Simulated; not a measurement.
## One run on GdIn (Pm-3m): anisotropy by the force theorem

Method: DFT, PBE, all-electron PAW with datasets made for the crystal, scalar-relativistic.

Command: `dft run input.yaml --threads 2 --pin off --max-ram 4096MiB --backend cpu --events-out ev --progress --plain --runs-dir out`

```yaml
crystal:
  lattice:
    - [3.83, 0.0, 0.0]
    - [0.0, 3.83, 0.0]
    - [0.0, 0.0, 3.83]
  atoms:
    - { symbol: Gd, position: [0.0, 0.0, 0.0], spin: 7.0 }
    - { symbol: In, position: [0.5, 0.5, 0.5] }
magnetization:
  spin_polarized: true
kpoints:
  mp_grid: { grid: [9, 9, 9] }
scf:
  occupations: { method: fermi_dirac, width: 0.1 }
hamiltonian:
  xc: pbe
  pseudopotentials: { kind: all_electron, datasets: crystal }
output:
  eigenvalues: false
  eigenstates:
    nscf_kmesh: { grid: [14, 14, 14] }
    top_band: c42
    magnetocrystalline_anisotropy:
      directions:
        - [0.0, 0.0, 1.0]
        - [0.57735027, 0.57735027, 0.57735027]
        - [0.70710678, 0.70710678, 0.0]
```

The program prints:

```
settings of this run that can trade accuracy for cost: output.eigenvalues: false. Do not mix this run's numbers with those of runs without the same settings; the input reference describes each key
hamiltonian.pseudopotentials.datasets: crystal makes datasets for this crystal and solves the spheres of its atoms anew in each pass: cutoff 310.0 eV, the density's 1240.0 eV; for an error of 0.50 meV an atom under PBE, 1.0 meV for the cell; an energy difference from a run of another recipe may be off by several times the error for the cell, under r2SCAN by more, where some 0.1 meV an atom stays a …
Engine: dft
Pseudopotentials: kind: all_electron
Pseudopotential: Gd, paw, valence charge 18, recommended cutoff 310 eV (normal), crystal/all_electron/pbe/scalar/gaussian/Gd, Koelling and Harmon's equation, gaussian nucleus
Pseudopotential: In, paw, valence charge 13, recommended cutoff 310 eV (normal), crystal/all_electron/pbe/scalar/gaussian/In, Koelling and Harmon's equation, gaussian nucleus
Functional definition: PBE
  parameter kappa = 0.804
  parameter beta = 0.06672455060314922
  exchange = pbe_x(kappa = kappa, mu = beta*pi^2/3)
  correlation = pbe_c(beta = beta)
a search for the magnetic state begins, with frozen cores and fixed partial waves. It gives no result and prints no iterations
the search for the magnetic state of this step took 11 SCF iterations with frozen cores. It stayed in its first state, in which the spheres begin
Crystal: 2 atoms, lattice volume = 56.182 Å³
Basis set: ecut = 310 eV, 739 PW (Γ), exchange–correlation on 48×48×48 points (8 copies of the dense FFT grid, shifted against one another)
Bands: 23, of which v1, the nominal top of the filled ones, is band 16 counted from 1 (15 counted from 0)
Symmetry: 48 space group operations
Space group: Pm-3m (ITA 221), of the structure as read, at distance tolerance 3.8e-5 Å
Magnetic group: BNS 221.92 (UNI 1594), of the structure as read, at distance tolerance 3.8e-5 Å
k-points: 35 of 729
Non-local potential: Gd, projectors of the file, l = 0: 2, l = 1: 2, l = 2: 1, l = 3: 2
Non-local potential: In, projectors of the file, l = 0: 1, l = 1: 1, l = 2: 2
PAW form: soft (Blöchl's): semilocal exchange-correlation on the pseudo side does not see the compensation charge
PAW one-centre angular grid: Gd, 590 points (default); XC on its mesh's 1837 points in the sphere
PAW one-centre angular grid: In, 590 points (default); XC on its mesh's 1869 points in the sphere
Initial density: read from a saved state, or passed on in memory by an earlier SCF of this step, an earlier step, the calling program or the single point that the run made first
Starting moments: Σ|m| = 7 μB on 1 of 2 sites; this step starts from the density that it was given
Initial wavefunctions: pseudopotential atomic-orbital guess
Functional: x = pbe(κ = 0.804, μ = 0.2195149727645171), c = pbe(β = 0.06672455060314922)
iter 1 solved again at ethr=1.13e-4 eV; its pass at ethr=1.00e-1 eV (dr2=3.49e-2 eV) is discarded
SCF iter   1: F=—  HF=-466740.292446 eV  |F-HF|=—  |Δ(HF+E_count)|=         —  Δρ=6.92e-3 (↑1.98e-3 ↓6.92e-3)  dr2=3.34e-2  dr2_m=7.89e-3  M=7.135 μB ∫|m|=7.219 μB  β_m=0.30  ethr=1.13e-4  ⟨swp⟩=4.5  Hψ=9209  notcnv=0
preconditioner: auto → Kerker (q_TF=auto, 2.471 Å⁻¹)  [metal: Δε(μ)=0.111 eV  Ē_g=12.604 eV  σ=0.100 eV  W_gap=0.27  n_scr=18 (ndim 8)  ℏωp=26.7 eV  f_vac=0.000  D(μ)=2.20/eV (n_scr^D=18)]
spin=Collinear: Kerker preconditioning applied to the charge; magnetization (m = ρ↑ − ρ↓) channel mixes plain (no charge-response kernel on spin).
SCF iter   2: F=—  HF=-466740.288913 eV  |F-HF|=—  |Δ(HF+E_count)|=   3.53e-3  Δρ=3.65e-3 (↑1.86e-3 ↓3.65e-3)  dr2=1.14e-2  dr2_m=7.29e-4  M=7.217 μB ∫|m|=7.312 μB  β_m=0.29  ethr=1.08e-4  ⟨swp⟩=3.1  Hψ=3507  notcnv=0  defer=1
iter 3 solved again at ethr=2.42e-6 eV; its pass at ethr=3.68e-5 eV (dr2=7.52e-4 eV) is discarded
SCF iter   3: F=—  HF=-466740.285430 eV  |F-HF|=—  |Δ(HF+E_count)|=   3.48e-3  Δρ=1.25e-3 (↑1.25e-3 ↓9.03e-4)  dr2=7.47e-4  dr2_m=1.38e-4  M=7.187 μB ∫|m|=7.277 μB  β_m=0.31  ethr=2.42e-6  ⟨swp⟩=2.1  Hψ=6440  notcnv=0  defer=1
SCF iter   4: F=—  HF=-466740.285514 eV  |F-HF|=—  |Δ(HF+E_count)|=   8.38e-5  Δρ=8.58e-4 (↑6.54e-4 ↓8.58e-4)  dr2=7.71e-4  dr2_m=1.85e-5  M=7.194 μB ∫|m|=7.285 μB  β_m=0.54  ethr=2.41e-6  ⟨swp⟩=3.0  Hψ=3296  notcnv=0  defer=1
SCF iter   5: F=—  HF=-466740.285475 eV  |F-HF|=—  |Δ(HF+E_count)|=   3.88e-5  Δρ=1.93e-4 (↑1.12e-4 ↓1.93e-4)  dr2=7.50e-5  dr2_m=1.17e-6  M=7.191 μB ∫|m|=7.282 μB  β_m=0.66  ethr=2.41e-6  ⟨swp⟩=3.0  Hψ=3573  notcnv=0  defer=1
SCF iter   6: F=—  HF=-466740.285473 eV  |F-HF|=—  |Δ(HF+E_count)|=   2.52e-6  Δρ=2.60e-4 (↑5.65e-5 ↓2.60e-4)  dr2=3.72e-5  dr2_m=9.39e-6  M=7.187 μB ∫|m|=7.277 μB  β_m=0.83  ethr=2.42e-7  ⟨swp⟩=3.1  Hψ=3927  notcnv=0
SCF iter   7: F=—  HF=-466740.285475 eV  |F-HF|=—  |Δ(HF+E_count)|=   2.27e-6  Δρ=1.31e-4 (↑2.54e-5 ↓1.31e-4)  dr2=1.14e-5  dr2_m=2.19e-6  M=7.187 μB ∫|m|=7.277 μB  β_m=0.83  ethr=1.20e-7  ⟨swp⟩=2.1  Hψ=2989  notcnv=0  defer=1
SCF iter   8: F=—  HF=-466740.285474 eV  |F-HF|=—  |Δ(HF+E_count)|=   1.37e-6  Δρ=2.06e-5 (↑7.50e-6 ↓2.06e-5)  dr2=2.80e-7  dr2_m=6.60e-8  M=7.188 μB ∫|m|=7.277 μB  β_m=0.83  ethr=3.68e-8  ⟨swp⟩=2.3  Hψ=3006  notcnv=0  defer=1
SCF iter   9: F=-466740.285474 eV  HF=-466740.285474 eV  |F-HF|=5.21e-8  |Δ(HF+E_count)|=   1.51e-8  Δρ=7.17e-6 (↑2.60e-6 ↓7.17e-6)  dr2=6.25e-8  dr2_m=4.45e-9  M=7.188 μB ∫|m|=7.278 μB  ethr=9.02e-10  ⟨swp⟩=3.9  Hψ=3862  notcnv=0
SCF 1 converged in 9 iterations: F = -466740.285474 eV  dr2 = 6.25e-8
  greatest PAW one-centre occupation: 0.995 electrons in one spin orbital (limit 2), on the Gd atom at site 0 (counted from 0), in its partial waves of l = 0
NSCF: frozen V_eff on 120 k-points
Magnetocrystalline anisotropy: 0 of 120 k-points coupled
Magnetocrystalline anisotropy: 64 of 120 k-points coupled
Magnetocrystalline anisotropy: 120 of 120 k-points coupled
SCF converged after 9 iterations
Magnetization: 7.1880 μB (19.0940 up, 11.9060 down)
Absolute magnetization: 7.2776 μB (∫|ρ↑−ρ↓|)
Spin contamination: 0.0604 ħ² per cell (⟨S²⟩ above its minimum at these occupations)
Per-site moments (μB) at R_I (Å): [(7.045262873228072, 1.3682118848039402), (-0.034264925173866895, 1.3682118848039402)]
Free energy (F): -466740.285474 eV
Harris-Foulkes:  -466740.285474 eV  (|F-HF|=5.21e-8)
Internal energy: -466740.216048 eV  (E = F + TS)
E sigma→0 (E₀):  -466740.250761 eV
Entropy (-TS):   -0.069425 eV (-34.713 meV/atom)
Past the cutoff: waves up to 1.5 times it would add -0.000350 eV an atom, which no energy here includes
By the cutoff:   a pressure is off by up to 0.016 GPa (6 times that energy over an atom's volume, and 0.004 GPa: a bound that held against runs at twice the plane waves)
Past the cutoffs: a stress includes 0.0007 GPa for waves and charges beyond them
In the spheres:  the bands' charges fall short by 5.1e-7 e at most (sound up to 1e-3)
Fermi energy:    14.866980 eV
--- Per-component energies (eV) ---
  E_band       = 52.077771
  E_kinetic    = 358.911041
  E_local      = -2519.696064  (includes V_loc(G=0)·N_el)
  E_nonlocal   = 351.514905
  E_hartree    = 1210.825169
  E_xc         = -171.266777
  E_vxc        = -214.291536  (∫ρ·V_xc dr)
  E_paw        = -470768.839458  (= ΣΔE_a)
  E_vpaw       = -8479.389341  (= ΣTr[D̂ρ^β])
  E_ewald      = -3335.028747
  E_smearing   = -0.069425  (= −TS)
  E_closure    = 8133.363883  (closes the sum)
  Σ components = -466740.285474   (vs F -466740.285474, Δ=0.00e0)
  The terms above E_closure are by the made datasets' own strengths, without shells solved beside the bands.
--- Band table (eV; the first three rows and the last of 70) ---
  k-point 0 ↑: bands = ["-30.4175", "-7.7907", "-7.7907", "-7.7907", "0.5338", "0.5338", "0.6043", "0.6043", "0.6043", "7.0337", "10.2583", "10.2583", "10.2583", "10.2654", "10.2654", "10.2654", "10.3202", "14.2296", "14.2296", "17.9533", "17.9533", "17.9533"]
  k-point 1 ↑: bands = ["-30.4163", "-7.8188", "-7.7887", "-7.7887", "0.5352", "0.5472", "0.6024", "0.6024", "0.6049", "7.1922", "10.2512", "10.2612", "10.2612", "10.2633", "10.2684", "10.2684", "10.3199", "14.1176", "14.2740", "17.1086", "17.1086", "17.4115"]
  k-point 2 ↑: bands = ["-30.4134", "-7.8890", "-7.7838", "-7.7838", "0.5387", "0.5811", "0.5979", "0.5979", "0.6066", "7.6515", "10.2355", "10.2583", "10.2658", "10.2658", "10.2791", "10.2791", "10.3191", "13.4395", "14.3923", "16.2984", "16.2984", "17.2265"]
  k-point 34 ↓: bands = ["-27.2847", "-5.7009", "-5.7009", "-5.7004", "0.5657", "0.5724", "0.5724", "0.6954", "0.6954", "11.3803", "12.7211", "12.7211", "13.4081", "15.3861", "15.3891", "15.3891", "15.4637", "15.4700", "15.4700", "15.7151", "18.8834", "19.1192"]
settings of this run that can trade accuracy for cost: output.eigenvalues: false. Do not mix this run's numbers with those of runs without the same settings; the input reference describes each key
```

magnetocrystalline_anisotropy.tsv:

```
# direction_x	direction_y	direction_z	energy_mev	energy_tetrahedra_mev	beyond_first_order_mev	atom_0_mev	atom_1_mev	spread_mev	spread_tetrahedra_mev	orbital_0_along_direction_mub	orbital_1_along_direction_mub
# format = dft-magnetocrystalline-anisotropy/3
# nscf_kmesh_grid = 14 14 14
# nscf_kmesh_shift = 0 0 0
# n_bands = 58
# occupation_method = fermi_dirac
# smearing_width_ev = 0.1
# xc_rung = gga
# a1_ang = 3.83 0 0
# a2_ang = 0 3.83 0
# a3_ang = 0 0 3.83
# atom = 0 Gd 0 0 0
# atom = 1 In 0.5 0.5 0.5
# kernel_functional = own
# kernel_scale = 1.0279
# goldstone_residual = 0.020175
# bands_end_over_fermi_ev = 34.602
# easy_direction_run = 1
# easy_direction_tetrahedra = 1
0	0	1	0	0	0.037584	0	0	0	0	0.27723	0.0014641
0.57735	0.57735	0.57735	-0.34028	-0.24558	0.04127	-0.56293	-0.03299	0.08237	0.66284	0.28633	0.0015649
0.70711	0.70711	0	-0.26298	-0.19391	0.04081	-0.44098	-0.025206	0.12327	0.59348	0.28441	0.0015405
```

Site moments (μB): Gd1 7.05, In2 -0.03. Cell moment 7.19 μB.

The magnetic group in the log treats spin as a scalar label, without spin–orbit coupling.

Without U a semilocal functional puts the f levels too near the Fermi level, which can change moments and the order of magnetic states; site and cell moments are spin moments. With open f shells a run can end in a state that isn't the lowest. The program couldn't verify every level among the many empty bands that the force theorem sums over. The magnetic state is the one that this cell and start allow. It needn't be the compound's measured order, which may need a larger cell or be absent.

It took 2.1 min on 2 threads of Intel(R) Xeon(R) Platinum 8259CL CPU @ 2.50GHz (Skylake/Cascade Lake) (shared host), peak memory 1.2 GiB.
